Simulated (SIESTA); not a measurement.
Crystal: AlAs.

```xyz
2
Lattice="0.0000 2.8304 2.8304 2.8304 0.0000 2.8304 2.8304 2.8304 0.0000" Properties=species:S:1:pos:R:3 pbc="T T T"
As    4.2456    4.2456    4.2456
Al    0.0000    0.0000    0.0000
```

Base run:

* Program: SIESTA 5.4.2
* Functional: PBE
* Potentials or basis: PseudoDojo 0.5 stringent (PBE files)
* Basis: DZP (energy shift 0.002 Ry; radii capped at 9.5 bohr)
* Grid cutoff: 500 Ry
* Energy shift: 0.002 Ry
* k mesh: 8 × 8 × 8
* Occupations: fermi-dirac, width 0.05 eV
* Spin: no spin polarisation

Its results: band gap on the k mesh 1.86 eV, indirect (least direct gap 2.99 eV); pressure 1.9 GPa.

Question: The run is repeated on the same cell with these changes: functional from PBE to APBE; potentials or basis from PseudoDojo 0.5 stringent (PBE files) to PseudoDojo 0.4 standard (PBE files); valence electrons from 26 to 18. What comes out?

Answer: Band gap on the k mesh 1.70 eV, indirect (least direct gap 2.33 eV); pressure 4.6 GPa.

Caveats: semicore shells carry a single zeta, which can move pressures by several GPa and volumes by a few percent; the basis of atomic orbitals isn't converged, which shifts pressures, moduli and gaps; the valence orbitals were made in a potential fitted to the semicore shell under them, which widens gaps by tenths of an eV or more (some runs); the potentials were made for another functional, which shifts forces and pressure (some runs).

Wall-clock times with 2 atoms in the input: APBE band structure, 44 s; PBE band structure, 65 s. They ran on one thread of Arm Neoverse V1. Launch command: `siesta AlAs.fdf > AlAs.out 2>&1`. Each time covers all that its run computed. The hosts were shared, so the times are rough.
